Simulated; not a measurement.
# BaReH9: a single-point run

Aim: the field gradients at the nuclei of BaReH9, from a sound single-point run.

Method: DFT, PBE, plane-wave PAW, default files, scalar-relativistic.

## 1. The starting structure

Symmetry: Cmcm, No. 63, orthorhombic system. The conventional cell has a = 5.207 Å, b = 9.407 Å, c = 9.366 Å, α = 90.00°, β = 90.00°, γ = 90.00°. Ba (site symmetry 2/m) is surrounded by 18 H at 2.68 to 3.04 Å. Re (site symmetry m2m) has 9 H at 1.68 to 1.72 Å as nearest neighbours. H (site symmetry m) is surrounded by 1 Re at 1.69 Å. Around H (site symmetry 1) lie 1 Re at 1.70 Å. Around H (site symmetry m) lie 1 Re at 1.72 Å. Around H (site symmetry m2m) lie 1 Re at 1.68 Å.

As a file:

```cif
data_structure
_symmetry_space_group_name_H-M 'Cmcm'
_symmetry_Int_Tables_number 63
_cell_length_a 5.2075
_cell_length_b 9.4072
_cell_length_c 9.3657
_cell_angle_alpha 90.000
_cell_angle_beta 90.000
_cell_angle_gamma 90.000
_cell_volume 458.80
loop_
_atom_site_label
_atom_site_type_symbol
_atom_site_symmetry_multiplicity
_atom_site_Wyckoff_symbol
_atom_site_fract_x
_atom_site_fract_y
_atom_site_fract_z
_atom_site_occupancy
Ba1 Ba 4 a 0.00000 0.00000 0.00000 1
Re1 Re 4 c 0.50000 0.18406 0.25000 1
H1 H 8 f 0.50000 0.11064 0.08533 1
H2 H 16 h 0.74324 0.25000 0.35158 1
H3 H 8 g 0.71365 0.04506 0.25000 1
H4 H 4 c 0.50000 0.36241 0.25000 1
```

## 2. Input and run

input.yaml reads:

```yaml
crystal:
  lattice:
    - [2.603741, -4.703585, 0.0]
    - [2.603741, 4.703585, 0.0]
    - [0.0, 0.0, 9.365673]
  atoms:
    - { symbol: Ba, position: [0.0, 0.0, 0.5] }
    - { symbol: Ba, position: [0.0, 0.0, 0.0] }
    - { symbol: Re, position: [0.315943, 0.684057, 0.75] }
    - { symbol: Re, position: [0.684057, 0.315943, 0.25] }
    - { symbol: H, position: [0.389359, 0.610641, 0.585325] }
    - { symbol: H, position: [0.610641, 0.389359, 0.414675] }
    - { symbol: H, position: [0.389359, 0.610641, 0.914675] }
    - { symbol: H, position: [0.610641, 0.389359, 0.085325] }
    - { symbol: H, position: [0.493235, 0.99324, 0.851579] }
    - { symbol: H, position: [0.99324, 0.493235, 0.148421] }
    - { symbol: H, position: [0.493235, 0.99324, 0.648421] }
    - { symbol: H, position: [0.99324, 0.493235, 0.351579] }
    - { symbol: H, position: [0.506765, 0.00676, 0.148421] }
    - { symbol: H, position: [0.00676, 0.506765, 0.851579] }
    - { symbol: H, position: [0.506765, 0.00676, 0.351579] }
    - { symbol: H, position: [0.00676, 0.506765, 0.648421] }
    - { symbol: H, position: [0.668586, 0.75871, 0.75] }
    - { symbol: H, position: [0.75871, 0.668586, 0.25] }
    - { symbol: H, position: [0.331414, 0.24129, 0.25] }
    - { symbol: H, position: [0.24129, 0.331414, 0.75] }
    - { symbol: H, position: [0.137586, 0.862414, 0.75] }
    - { symbol: H, position: [0.862414, 0.137586, 0.25] }
kpoints:
  mp_grid: { grid: [6, 6, 3] }
scf:
  occupations: { method: fermi_dirac, width: 0.02 }
  max_iter: 50
hamiltonian:
  xc: pbe
  pseudopotentials: { kind: paw }
output:
  forces: true
  stress: true
  populations: true
  efg:
    quadrupole_moments_barn: { Ba: 0.236, Re: 2.18, H: 0.00285783 }
    contact_densities: true
basis:
  ecutwfc: 30
```

Run with:

```
$ dft run input.yaml --threads 1 --pin off --max-ram 2560MiB --backend cpu --events-out ev --progress --plain --runs-dir out
```

**Question.** How will this run end, and is anything wrong with its input?

The program finished normally, with warnings (cutoff below recommended, gradients without spin orbit). It gives a pressure of -588 GPa and a largest force of 34.7 eV/Å, which is large.

The suspect setting: basis.ecutwfc is 30. The cutoff lies far under what these potentials need. The potentials' recommended cutoff is 420 eV.

To check: delete basis.ecutwfc (the default then holds).

Run times: of two timed runs behind this (inputs of 22 atoms), the shorter took 6.9 s of wall time and the longer 50 s, on one thread of Arm Neoverse N1. The hosts were shared, so the times are rough. The program was a development build.
